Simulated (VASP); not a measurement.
# Compounds in the zincblende structure: G0W0

PBE, GW, VASP 6.6.1. GW scheme: G0W0; Iterations: 1; Empty bands, in units of the plane waves under the response cutoff: 1; k mesh: 4 × 4 × 4. Cutoff, mesh and other numerical settings are chosen for each system.

| System | Response cutoff (eV) | Quasiparticle gap on the mesh (eV) | Gap of the starting point on the mesh (eV) | Quasiparticle gap at the zone centre (eV) | Starting gap at the zone centre (eV) |
|---|---|---|---|---|---|
| BN | 200 | 5.99 | 4.43 | 10.92 | 8.75 |
| AlN | 200 | 4.68 | 3.29 | 5.81 | 4.18 |
| GaN | 200 | 2.80 | 1.71 | 2.80 | 1.71 |
| SiC | 200 | 2.17 | 1.31 | 7.33 | 6.22 |
| BP | 200 | 2.00 | 1.32 | 4.31 | 3.39 |
| GaP | 160 | ? | ? | ? | ? |
| InP | 160 | 1.23 | 0.69 | 1.23 | 0.69 |
| BeS | 200 | 4.47 | 3.10 | 7.35 | 5.65 |

What does the same calculation give for GaP?

## Answer

Quasiparticle gap on the mesh (eV): 2.14; Gap of the starting point on the mesh (eV): 1.63; Quasiparticle gap at the zone centre (eV): 2.72; Starting gap at the zone centre (eV): 1.82.

Limits: The gaps are those between levels on the mesh, so band edges that lie off it aren't seen; spin-orbit coupling is left out, which matters most with heavy elements; with meshes this small the screening of crystals with small gaps comes out far too strong, so their corrections aren't converged.

## Input for InP

INCAR.step1:
```
PREC = Accurate
ENCUT = 350
ISMEAR = 0
SIGMA = 0.05
LASPH = T
LREAL = F
GGA = PE
ALGO = Normal
EDIFF = 1E-8
NELM = 150
LWAVE = T
LCHARG = F
KPAR = 4
```

INCAR.step2, as INCAR.step1 but for:
```
- ALGO = Normal
- NELM = 150
+ ALGO = Exact
+ NELM = 1
+ ISTART = 1
+ NBANDS = 240
+ LOPTICS = T
```

INCAR.step3:
```
PREC = Accurate
ENCUT = 350
ISMEAR = 0
SIGMA = 0.05
LASPH = T
LREAL = F
GGA = PE
ALGO = EVGW0
NBANDS = 240
NBANDSGW = 13
ENCUTGW = 160
NOMEGA = 48
PRECFOCK = Fast
ISTART = 1
LWAVE = F
LCHARG = F
NELMGW = 1
KPAR = 4
```

KPOINTS:
```
k-points
0
Gamma
  4 4 4
```

POSCAR:
```
InP
1.0
    0.0000000000      2.9305000000      2.9305000000
    2.9305000000      0.0000000000      2.9305000000
    2.9305000000      2.9305000000      0.0000000000
In P
1 1
Direct
    0.0000000000      0.0000000000      0.0000000000
    0.7500000000      0.7500000000      0.7500000000
```

Commands (each step's output is kept before the next begins):
```
cat potpaw_PBE.64/In_d_GW/POTCAR potpaw_PBE.64/P_GW/POTCAR > POTCAR
cp INCAR.step1 INCAR
mpirun -np 4 vasp_std > vasp.out
cp INCAR.step2 INCAR
mpirun -np 4 vasp_std > vasp.out
cp INCAR.step3 INCAR
mpirun -np 4 vasp_std > vasp.out
```

Timing: 8 timed runs behind this (inputs of 2 atoms) needed 7.2 to 98 s of wall time each (median 15 s), on 4 MPI ranks of various AMD EPYC and Intel Xeon processors. The hosts were shared with other jobs.
